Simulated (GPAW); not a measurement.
Runs of GPAW 26.7.0 on Ti3Si. The structure is cubic, space group Fm-3m (No. 225). The conventional cell has a = 6.289 Å, b = 6.289 Å, c = 6.289 Å, α = 90.00°, β = 90.00°, γ = 90.00°. Ti (site symmetry m-3m) is surrounded by 8 Ti at 2.72 Å. Around Ti (site symmetry -43m) lie 4 Ti at 2.72 Å and 4 Si at 2.72 Å. Si (site symmetry m-3m) has 8 Ti at 2.72 Å as nearest neighbours. The cell comes from a database or a generator and needn't be the stable form of this composition.

| level | cell | target pressure | gap on the mesh (eV) | pressure (GPa) | relaxed volume (Å³/atom) |
| --- | --- | --- | --- | --- | --- |
| PBEsol | relaxed to 10 GPa | 10 GPa | none | 9.9 | - |
| PBEsol | relaxed | - | none | 0.2 | 14.94 |
| PBEsol+D3(BJ)+ATM | relaxed | - | none | 0.0 | (b) |
| PBEsol | relaxed to 30 GPa | 30 GPa | none | 30.2 | - |
| PBEsol+D3(BJ) | relaxed | - | none | -0.1 | 14.31 |
| PBEsol | relaxed to 20 GPa | 20 GPa | none | 20.0 | - |
| PBEsol+D3 | relaxed | - | none | 0.0 | (a) |
| PBEsol+D4 | relaxed | - | none | 0.0 | 14.79 |
| PBEsol | relaxed to 2 GPa | 2 GPa | none | 2.0 | - |
| PBEsol | relaxed to 5 GPa | 5 GPa | none | 5.0 | - |

Alike in all rows: task relaxation of cell and atoms; potentials or basis PAW data sets generated in the run's folder for this functional, pw; no spin polarisation; k mesh 7 × 7 × 7; cutoff (eV) 600; smearing fermi-dirac 0.05 eV.

Task: Estimate the missing entries.

Result: (a) 14.47; (b) 14.44.

Caveats: the real-space grid changes only in steps as the cell moves; pairwise dispersion overbinds metals, which lowers pressure and volume (some runs); the volume moved by over 15 % at a fixed basis, so the end points are rough (some runs).

A gap of «none» marks a metal or a gap under the smearing width.

Run times: 10 timed runs behind this (inputs of 4 atoms) took 1.8 to 4.3 min of wall time each (median 3.6 min), on one thread of Arm Neoverse N1 or Arm Neoverse V2. For example: PBEsol+D3 cell relaxation, 2.2 min; PBEsol+D3(BJ) cell relaxation, 2.2 min; PBEsol cell relaxation (6 runs), 1.8 to 4.3 min each; PBEsol+D4 cell relaxation, 4.2 min. This isn't a like-for-like benchmark. The hosts were shared with other jobs, which can slow a run.
